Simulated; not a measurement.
Runs of the program on LaS. Symmetry: Fm-3m, No. 225, cubic system. Conventional cell: a = 5.854 Å, b = 5.854 Å, c = 5.854 Å, α = 90.00°, β = 90.00°, γ = 90.00°. Around La (site symmetry m-3m) lie 6 S at 2.93 Å. Around S (site symmetry m-3m) lie 6 La at 2.93 Å.

```tsv
level	gap on the mesh (eV)	pressure (GPa)	relaxed volume (Å³/atom)
r2SCAN+D3(BJ)-ATM	none	0.0	25.25
r2SCAN+D4	none	0.0	(a)
r2SCAN+rVV10	none	0.0	25.25
r2SCAN	none	0.0	25.54
r2SCAN+D3(BJ)	none	0.0	25.16
```

Alike in all rows: task relaxation of cell and atoms; potentials or basis built-in PAW; no spin polarisation; cell relaxed; k mesh 8 × 8 × 8; cutoff (eV) 500; smearing fermi-dirac 0.05 eV.

Task: Fill in the values left out.

Result: (a) 25.31.

Caveats: the magnetic or orbital state may not be the lowest; the plane-wave basis is chosen anew once the cell has moved, so the energies of steps on either side of that aren't comparable; the PAW data sets come from PBE, with cores solved anew for the run's functional, which leaves a small shift of forces and pressure; pairwise dispersion overbinds metals, which lowers pressure and volume (some runs); the dispersion damping was fitted for another functional or another form of the correction (some runs).

A k mesh can miss the band edges, and the runs leave out spin-orbit coupling on La.

A gap of «none» marks a metal or a gap under the smearing width.

Time and hardware: 5 timed runs behind this (inputs of 2 atoms) took 9.3 to 16 s of wall time each (median 9.7 s), on 2 threads of Arm Neoverse V1. For example: r2SCAN+D3(BJ) cell relaxation, 9.3 s; r2SCAN+D4 cell relaxation, 9.7 s; r2SCAN cell relaxation, 12 s. Each time covers all that its run computed. The hosts were shared, so the times are rough. The program was a development build.
